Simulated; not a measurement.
**NaBi: elastic constants**

Aim: for NaBi, relax to small forces and stress and get the elastic tensor.

Computed with an electronic-structure code (DFT PBE, scalar-relativistic, plane waves, PAW, unless a step's input says otherwise).

**What was measured.**

From “Superconducting properties and electronic structure of NaBi”, 2014, arxiv:1403.3869, for a bulk crystal of NaBi: debye temperature 140 K.

The runs below are set against these values where they give the same quantity.

## (1) Starting point

It takes space group P4/mmm (No. 123, tetragonal). Conventional cell: a = 3.424 Å, b = 3.424 Å, c = 4.955 Å, α = 90.00°, β = 90.00°, γ = 90.00°. Na (site symmetry 4/mmm) is surrounded by 4 Na at 3.42 Å and 8 Bi at 3.46 Å. Bi (site symmetry 4/mmm) has 4 Bi at 3.42 Å and 8 Na at 3.46 Å as nearest neighbours.

Structure file:

```cif
data_structure
_symmetry_space_group_name_H-M 'P 1'
_symmetry_Int_Tables_number 1
_cell_length_a 3.4238
_cell_length_b 3.4238
_cell_length_c 4.9547
_cell_angle_alpha 90.000
_cell_angle_beta 90.000
_cell_angle_gamma 90.000
_cell_volume 58.08
loop_
_atom_site_label
_atom_site_type_symbol
_atom_site_fract_x
_atom_site_fract_y
_atom_site_fract_z
_atom_site_occupancy
Na1 Na 0.50000 0.50000 0.50000 1
Bi1 Bi 0.00000 0.00000 0.00000 1
```

It goes back to an entry of the Materials Project, which need not be the stable form.

It is the result of an earlier relaxation at this level (volume 29.04 Å³/atom; gap on the mesh: none (metal)).

## (2) Tight relaxation for the response runs, with the smearing for a metal

The response runs start from a cell at rest, found with their own mesh and filling of the bands.

The input, input.yaml:

```yaml
crystal:
  lattice:
    - [3.4237626119, 0.0, 0.0]
    - [0.0, 3.4237626119, 0.0]
    - [0.0, 0.0, 4.9547018193]
  atoms:
    - { symbol: Na, position: [0.5, 0.5, 0.5] }
    - { symbol: Bi, position: [0.0, 0.0, 0.0] }
basis:
  ecutwfc: 420
kpoints:
  mp_grid: { grid: [12, 12, 10] }
hamiltonian:
  xc: pbe
scf:
  occupations: { method: fermi_dirac, width: 0.15 }
output:
  forces: true
  stress: true
  eigenvalues: true
relax:
  adjacent_minimum: "off"
  f_tol: 0.001
  max_steps: 60
  cell: { stress_tol: 0.01 }
```

The run is started by

```console
> dft run input.yaml --threads 1 --pin off --max-ram 2560MiB --backend cpu --events-out ev --progress --plain --runs-dir out
```

Output, cut to the lines that bear on the results:

```text
Warning: RAYON_NUM_THREADS=1 ignored (pool sized by the plan → 1); use --threads N
[...]
Pseudopotentials: kind: paw
Pseudopotential: Na, paw, valence charge 9, recommended cutoff 420 eV (normal), Na.paw
Pseudopotential: Bi, paw, valence charge 15, recommended cutoff 420 eV (normal), Bi.paw
Functional definition: PBE
[...]
Crystal: 2 atoms, lattice volume = 58.080 Å³
Basis set: ecut = 420 eV, 1141 PW (Γ), exchange–correlation on 48×48×72 points (8 copies of the dense FFT grid, shifted against one another)
Bands: 16, of which v1, the nominal top of the filled ones, is band 12 counted from 1 (11 counted from 0)
Symmetry: 16 space group operations
Space group: P4/mmm (ITA 123), of the structure as read, at distance tolerance 3.9e-5 Å
k-points: 168 of 1440
[...]
SCF iter   1: F=—  HF=-13883.624662 eV  |F-HF|=—  |Δ(HF+E_count)|=         —  Δρ=2.80e-3  dr2=1.19e-2  ethr=1.77e-3  ⟨swp⟩=5.1  Hψ=12504  notcnv=0
[...]
relax step   1: F+E_penalty+E_count = -13883.61944663 eV  Δ(F+E_penalty+E_count) = +0.000e0 eV  max|allowed force component| = 2.209e-29 eV/Å  Δτ_max = 0.0000 Å  P = +0.138 GPa  Ω = 58.080 Å³  (8 SCF iters, dr2 threshold 1.00e-7 eV, accepted)
[...]
relax step   4: F+E_penalty+E_count = -13883.61983155 eV  Δ(F+E_penalty+E_count) = -7.490e-6 eV  max|allowed force component| = 6.163e-33 eV/Å  Δτ_max = 0.0000 Å  P = +0.000 GPa  Ω = 58.284 Å³  energy of the carried Pulay correction = -2.523e-5 eV  (5 SCF iters, dr2 threshold 2.18e-9 eV, accepted)
[...]
relax step   5: F+E_penalty+E_count = -13883.61985716 eV  Δ(F+E_penalty+E_count) = -2.561e-5 eV  max|allowed force component| = 9.861e-32 eV/Å  Δτ_max = 0.0000 Å  P = -0.000 GPa  Ω = 58.284 Å³  stress off target by 8.42e-4 GPa  SCF on the basis re-selected at this cell (its energy is not [...]
SCF converged after 7 iterations
Free energy (F): -13883.619857 eV
[...]
E sigma→0 (E₀):  -13883.590395 eV
Entropy (-TS):   -0.058924 eV (-29.462 meV/atom)
Fermi energy:    7.369770 eV
[...]
--- Forces (eV/Å), atoms counted from 1 ---
  atom   1  Na     0.00000000     0.00000000     0.00000000
  atom   2  Bi     0.00000000    -0.00000000     0.00000000
[...]
--- Stress (GPa, compression-positive) ---
       -0.000068       0.000000       0.000000
        0.000000      -0.000068       0.000000
        0.000000       0.000000      -0.000842
  P = ⅓ Tr σ = -0.0003 GPa (-0.003 kbar)
--- Band table (eV; the first three rows and the last of 168) ---
  k-point 0: bands = ["-45.1710", "-17.0829", "-17.0779", "-17.0779", "-15.2557", "-15.0747", "-15.0617", "-15.0180", "-15.0180", "-4.3833", "5.4424", "7.7910", "10.2776", "10.2776", "13.5187", "14.1151"]
[...]
--- Relaxed structure (4 steps of the walk, 4 accepted, 1 SCFs on fresh bases) ---
  F+E_penalty+E_count = -13883.61985716 eV   max|allowed force component| = 9.861e-32 eV/Å   (the final SCF, on the basis selected at the relaxed cell)
  cell:  # Å, volume = 58.2836 Å³
    - [3.4370634316031863, -1.7018596828687798e-34, 0.0]
    - [-1.7018596828687798e-34, 3.4370634316031863, 0.0]
    - [0.0, 0.0, 4.93367957245018]
  atoms:
    - { symbol: Na, position: [0.5, 0.5, 0.49999999999999994] }
    - { symbol: Bi, position: [3.515740872507606e-36, -1.3184028271903521e-36, 0.0] }
```

Wall time 26 s (1 thread of Intel Xeon Platinum 8488C (Sapphire Rapids), shared host); peak memory 0.5 GiB.

The steps of the relaxation:

| step | E - E(step 1) (eV/cell) | largest force component (eV/Å) | pressure (GPa) | volume (Å³) |
| --- | --- | --- | --- | --- |
| 1 | 0.0000 | 0.0000 | 0.14 | 58.08 |
| 2 | -0.0003 | 0.0000 | 0.02 | 58.28 |
| 3 | -0.0004 | 0.0000 | -0.02 | 58.32 |
| 4 | -0.0004 | 0.0000 | 0.00 | 58.28 |
| 5 | -0.0004 | 0.0000 | 0.00 | 58.28 |

Step 1 is the start. Step 5 repeats the geometry before it on a plane-wave basis chosen anew for that cell, so its energy need not be comparable with the rows above.

|  | before | after | change |
| --- | --- | --- | --- |
| a (Å) | 3.424 | 3.437 | +0.4 % |
| b (Å) | 3.424 | 3.437 | +0.4 % |
| c (Å) | 4.955 | 4.934 | -0.4 % |
| volume (Å³/atom) | 29.04 | 29.14 | +0.4 % |
| shortest distance (Å) | 3.424 | 3.437 | +0.4 % |
| space group (0.01 Å) | P4/mmm | P4/mmm | same |

Forces and stress were held to the start's 16 operations: a distortion of lower symmetry was not tested.

(Part 1 of 2 ends here.)
